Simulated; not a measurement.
## How the vibrations of AlRu change with volume

Method: DFT PBEsol, scalar-relativistic, plane waves, PAW. Settings: 420 eV plane-wave cutoff, Γ-centred 14×14×14 mesh, Fermi-Dirac smearing of 0.15 eV. No spin polarisation. Phonons by linear response, acoustic sum rule imposed.

Equilibrium structure at this level:
```
CELL_PARAMETERS angstrom
2.97826 0.00000 0.00000
0.00000 2.97826 0.00000
0.00000 0.00000 2.97826
ATOMIC_POSITIONS crystal
Al 0.00000 0.00000 0.00000
Ru 0.50000 0.50000 0.50000
```

In a metal, frequencies depend on the k mesh and the smearing, soft modes most.

Cells at 0.98 and 1.02 times the equilibrium volume were relaxed in shape and atoms as far as symmetry leaves them free; γ = −d ln ν / d ln V, modes matched by rank.

Question: Give the optical frequencies at Γ (cm⁻¹) at the three volumes and the mode Grüneisen parameters.

Answer:
```json
{"0.98 V": "332", "V": "320", "1.02 V": "307", "γ": "1.97", "degeneracy": "3"}
```

Question: What pressures hold the two strained cells, and what bulk modulus follows?

Answer: 4.59 GPa at 0.98 V and -4.12 GPa at 1.02 V, so B = −dP/d ln V ≈ 218 GPa.

Cost: 6 runs of about 1.6 core-minutes in all, on Intel Xeon Platinum 8259CL (Skylake/Cascade Lake) (shared hosts).